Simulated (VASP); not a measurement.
# CuO (P1) in VASP: further runs, part 2 of 2

VASP 6.6.1. The steps go on from the part before.

## (3) Relaxation of cell and atoms, PBEsol, target pressure 30 GPa, at which the enthalpy is minimised (pressure_gpa = 30; atom 2 moved 0.45 Å)

Input file INCAR:

```
SYSTEM = CuO
ALGO = Fast ; EDIFF = 1E-7
EDIFFG = -0.01 ; ENCUT = 600
GGA = PS ; IBRION = 2
ISIF = 3 ; ISMEAR = -1
LASPH = .TRUE. ; LCHARG = .FALSE.
LREAL = .FALSE. ; LWAVE = .FALSE.
NELM = 80 ; NSW = 40
PREC = Accurate ; PSTRESS = 300
SIGMA = 0.05
```

Input file KPOINTS:

```
k-points
0
G
  11 11 11
  0 0 0
```

Input file POSCAR:

```
CuO
1.0
    0.0000000000      2.1165600000      2.1165600000
    2.1165600000      0.0000000000      2.1165600000
    2.1165600000      2.1165600000      0.0000000000
Cu O
1 1
Direct
    0.0294977200      0.0281008700      0.9080259900
    0.4705022800      0.4718991300      0.5919740100
```

Potentials or basis: VASP PAW PBE potentials, release 64 (Cu, O).

Started as:

```sh
$ cat potpaw_PBE.64/Cu/POTCAR potpaw_PBE.64/O/POTCAR > POTCAR
$ mpirun -np 1 vasp_std > vasp.out
```

OUTCAR:

```text
SYSTEM = CuO
   EDIFF = 1E-7
   EDIFFG = -0.01
   ENCUT = 600
   GGA = PS
   IBRION = 2
   ISIF = 3
   ISMEAR = -1
   LASPH = .TRUE.
   LREAL = .FALSE.
   NELM = 80
   NSW = 40
   PREC = Accurate
   PSTRESS = 300

 ion  position               nearest neighbor table
   1  0.029  0.028  0.908-   2 1.88   2 1.89   2 1.91
   2  0.471  0.472  0.592-   1 1.88   1 1.89   1 1.91

  LATTYP: Found a face centered cubic cell.
 ALAT       =     4.2331200000

  Lattice vectors:

 A1 = (   0.0000000000,   2.1165600000,   2.1165600000)
 A2 = (   2.1165600000,   0.0000000000,   2.1165600000)
 A3 = (   2.1165600000,   2.1165600000,   0.0000000000)

Analysis of symmetry for initial positions (statically):
=====================================================================
 Subroutine PRICEL returns:
[... 655 lines left out ...]

--------------------------------------- Ionic step       21  -------------------------------------------

 number of electron      17.0000001 magnetization

------------------------ aborting loop because EDIFF is reached ----------------------------------------
[... 71 lines left out ...]
--------------------------------------- Ionic step       23  -------------------------------------------

 number of electron      17.0000001 magnetization

 Free energy of the ion-electron system (eV)
  ---------------------------------------------------
  ext. energy  EPLUGINS =         0.00000000
  ---------------------------------------------------
  free energy    TOTEN  =       -10.31438941 eV

  energy without entropy =      -10.30282707  energy(sigma->0) =      -10.30860824

 E-fermi :   8.3195     XC(G=0): -13.5983

 val. band max:        8.3084984836   @ k =  -0.1818   0.2727  -0.1818
 cond. band min:       8.3755775394   @ k =  -0.2727   0.3636  -0.3636
 fundamental gap:      0.0670790558
 Fermi energy:         8.3195147602

 k-point     1 :       0.0000    0.0000    0.0000
  band No.  band energies     occupation
      1     -12.7152      2.00000
      2       5.2952      2.00000
      3       5.2971      2.00000
      4       5.2977      2.00000
      5       5.3302      2.00000
      6       5.3343      2.00000
      7       5.3350      2.00000
      8       5.6291      2.00000
      9       5.6291      2.00000
     10      10.5010      0.00000
     11      26.6603      0.00000
     12      27.8582      0.00000
[... 378 lines left out ...]
  energy  without entropy=      -10.3028270686  energy(sigma->0) =      -10.30860824

  enthalpy is  TOTEN    =        -7.2652988647 eV   P V=        3.0490905432

 reached required accuracy - stopping structural energy minimisation
```

It took 17 min on 1 thread of Intel Xeon 6975P-C (Granite Rapids), shared host; peak memory 0.41 GiB.

Results:

- Free energy: -10.3144 eV
- Relaxed volume: 8.14 Å³/atom
- Relaxed cell: a = 2.846 Å, b = 2.846 Å, c = 2.845 Å, α = 59.97°, β = 59.98°, γ = 59.98°
- Space group after relaxing (to 0.05 Å): Fm-3m (No. 225)
- Energy change on relaxing (the enthalpy is what falls): -118.1 meV/atom
- Ionic steps: 23
- Pressure after relaxing: 30.2 GPa
- Largest force after relaxing: 0.003 eV/Å
- Band gap on the k mesh: none (metal or under the smearing width)

Forces on the atoms (eV/Å):
```
Cu   0.003  0.001  0.001
O   -0.003 -0.001 -0.001
```

The path:
| step | energy change (eV) | largest force (eV/Å) | pressure (GPa) | volume (Å³) |
| --- | --- | --- | --- | --- |
| 1 | 0.0000 | 0.8605 | 10.14 | 18.96 |
| 2 | 0.3991 | 2.5125 | 56.63 | 15.91 |
| 3 | 0.2350 | 2.0716 | 41.32 | 16.64 |
| 4 | 0.1501 | 2.2601 | 47.07 | 15.95 |
| 5 | 0.7362 | 1.0237 | 100.77 | 13.94 |
| 6 | 0.1920 | 1.7706 | 59.06 | 15.25 |
| 7 | 0.2567 | 1.1299 | 67.82 | 14.86 |
| 8 | -0.0474 | 0.3622 | 42.96 | 15.66 |
| 9 | -0.0547 | 0.4174 | 42.03 | 15.70 |
| 10 | -0.1517 | 0.1137 | 33.70 | 16.05 |
| 11 | -0.2076 | 0.1071 | 28.16 | 16.32 |
| 12 | -0.2115 | 0.1237 | 28.59 | 16.31 |
| 13 | -0.2171 | 0.2091 | 30.00 | 16.27 |
| 14 | -0.1995 | 0.4688 | 33.31 | 16.15 |
| 15 | -0.2105 | 0.3630 | 31.93 | 16.20 |
| 16 | -0.2402 | 0.1848 | 29.42 | 16.32 |
| 17 | -0.2560 | 0.0679 | 27.82 | 16.40 |
| 18 | -0.2313 | 0.0357 | 30.76 | 16.26 |
| 19 | -0.2356 | 0.0179 | 30.14 | 16.28 |
| 20 | -0.2351 | 0.0201 | 30.12 | 16.28 |
| 21 | -0.2356 | 0.0117 | 30.22 | 16.28 |
| 22 | -0.2364 | 0.0074 | 30.19 | 16.28 |
| 23 | -0.2363 | 0.0033 | 30.15 | 16.28 |

Final structure:
```xyz
2
Lattice="-0.0001 2.0113 2.0131 2.0111 -0.0003 2.0132 2.0124 2.0117 0.0026" Properties=species:S:1:pos:R:3 pbc="T T T"
Cu    4.0233    2.0114    2.0158
O     2.0119    2.0114    2.0144
```

Levels at points of the mesh, in eV from the Fermi level:
| k point | band 6 | band 7 | band 8 | band 9 | band 10 | band 11 | band 12 |
| --- | --- | --- | --- | --- | --- | --- | --- |
| (0.00, 0.00, 0.00) | -2.99 | -2.98 | -2.69 | -2.69 | 2.18 | 18.34 | 19.54 |

Caveat: the cell is relaxed towards a set pressure, so the enthalpy falls and the energy may rise; the PAW data sets were made with another functional, which shifts forces and pressure a little; an odd number of electrons without spin polarisation forces a metal; a magnetic or distorted state may lie lower; the run has no spin polarisation; semilocal functionals often make such compounds metallic where correlation or magnetic order opens a gap, which also shifts bond lengths.

## (4) Relaxation of cell and atoms, PBEsol

Input file INCAR:

```
PREC     = Accurate       # precision mode
ENCUT    = 600            # plane-wave cutoff, eV
EDIFF    = 1E-7           # SCF threshold, eV
ISMEAR   = -1             # smearing method
SIGMA    = 0.05           # smearing width, eV
LREAL    = Auto         
LASPH    = True           # aspherical terms in the spheres
NELM     = 80             # most SCF steps
ALGO     = Fast           # electronic algorithm
ISIF     = 3              # what is computed and relaxed
LWAVE    = False          # write WAVECAR
LCHARG   = False          # write CHGCAR
GGA      = PS             # functional
IBRION   = 2              # ionic algorithm
NSW      = 40             # ionic steps
EDIFFG   = -0.01          # ionic threshold
PSTRESS  = 0
```

Input file KPOINTS:

```
regular mesh
0
Gamma
  11 11 11
```

POSCAR is that of step 3.

Started as:

```sh
$ cat potpaw_PBE.64/Cu/POTCAR potpaw_PBE.64/O/POTCAR > POTCAR
$ mpirun -np 1 vasp_std > vasp.out
```

Run time: 22 min. Hardware: 1 thread of Intel Xeon 6975P-C (Granite Rapids), shared host; peak memory 0.31 GiB.

Results (log left out):

```yaml
Free_energy: -10.4791 eV
Relaxed_volume: 9.11 Å³/atom
Relaxed_cell: a = 2.951 Å, b = 2.953 Å, c = 2.957 Å, α = 59.96°, β = 60.03°, γ = 60.07°
Space_group_after_relaxing_to_0.05_Å: Fm-3m (No. 225)
Energy_gained_by_relaxing: 200.0 meV/atom
Ionic_steps: 18
Pressure_after_relaxing: 0.0 GPa
Largest_force_after_relaxing: 0.006 eV/Å
Band_gap_on_the_k_mesh: none (metal or under the smearing width)
```

Forces on the atoms (eV/Å):
```
Cu  -0.004 -0.004  0.002
O    0.004  0.004 -0.002
```

Stress tensor (GPa, compression positive):
```
-0.08 -0.02  0.04
-0.02  0.02  0.04
 0.04  0.04  0.11
```

Step by step:
| step | energy change (eV) | largest force (eV/Å) | pressure (GPa) | volume (Å³) |
| --- | --- | --- | --- | --- |
| 1 | 0.0000 | 0.8607 | 10.13 | 18.96 |
| 2 | -0.0582 | 0.6048 | -10.35 | 20.65 |
| 3 | -0.0668 | 0.6595 | -5.50 | 20.15 |
| 4 | -0.1548 | 0.9074 | -7.39 | 19.84 |
| 5 | -0.3407 | 0.2808 | -7.63 | 18.98 |
| 6 | -0.3439 | 0.1425 | -4.95 | 18.67 |
| 7 | -0.3477 | 0.0637 | -6.29 | 18.81 |
| 8 | -0.3239 | 0.3915 | 15.01 | 17.13 |
| 9 | -0.3682 | 0.0913 | 1.05 | 18.09 |
| 10 | -0.3867 | 0.0555 | 0.74 | 18.16 |
| 11 | -0.3998 | 0.0335 | -0.16 | 18.24 |
| 12 | -0.3999 | 0.0244 | -0.19 | 18.24 |
| 13 | -0.4000 | 0.0012 | 0.47 | 18.19 |
| 14 | -0.4000 | 0.0062 | 0.18 | 18.20 |
| 15 | -0.4000 | 0.0039 | 0.39 | 18.20 |
| 16 | -0.4001 | 0.0106 | 0.10 | 18.21 |
| 17 | -0.4001 | 0.0141 | 0.11 | 18.21 |
| 18 | -0.4001 | 0.0062 | 0.02 | 18.23 |

Final structure:
```yaml
crystal:
  lattice:
    - [-0.00006, 2.08782, 2.08501]
    - [2.09127, 0.00003, 2.08495]
    - [2.09207, 2.08916, -0.00209]
  atoms:
    - { symbol: Cu, position: [0.99996, 0.99998, 0.00021] }
    - { symbol: O, position: [0.50004, 0.50002, 0.49979] }
```

Levels at points of the mesh, in eV from the Fermi level:
```csv
k point,band 5,band 6,band 7,band 8,band 9,band 10,band 11,band 12
"(0.00, 0.00, 0.00)",-2.50,-2.49,-2.48,-2.31,-2.31,1.58,18.09,18.80
```

Caveat: the PAW data sets were made with another functional, which shifts forces and pressure a little; an odd number of electrons without spin polarisation forces a metal; a magnetic or distorted state may lie lower; the run has no spin polarisation; semilocal functionals often make such compounds metallic where correlation or magnetic order opens a gap, which also shifts bond lengths. With open d or f shells a metallic result of PBEsol can be an artefact of self-interaction; +U or a hybrid may open a gap.

## (5) Overview

| cell | target pressure | other keys | gap on the mesh (eV) | pressure (GPa) | largest force (eV/Å) |
| --- | --- | --- | --- | --- | --- |
| relaxed to 20 GPa from: pressure_gpa = 20; atom 2 moved 0.45 Å | 20 GPa | - | none | 20.0 | 0.01 |
| relaxed to 30 GPa from: pressure_gpa = 30; atom 2 moved 0.45 Å | 30 GPa | - | none | 30.2 | - |
| relaxed | - | LREAL = Auto | none | 0.0 | 0.01 |

Alike in all rows: task relaxation of cell and atoms; level PBEsol; potentials or basis VASP PAW PBE potentials, release 64 (Cu, O); no spin polarisation; k mesh 11 × 11 × 11; cutoff (eV) 600; smearing fermi-dirac 0.05 eV.

Caveats: the PAW data sets were made with another functional, which shifts forces and pressure a little; an odd number of electrons without spin polarisation forces a metal; a magnetic or distorted state may lie lower; the run has no spin polarisation; semilocal functionals often make such compounds metallic where correlation or magnetic order opens a gap, which also shifts bond lengths; the cell is relaxed towards a set pressure, so the enthalpy falls and the energy may rise (some runs).

Absolute energies hang on the potentials; compare differences alone.
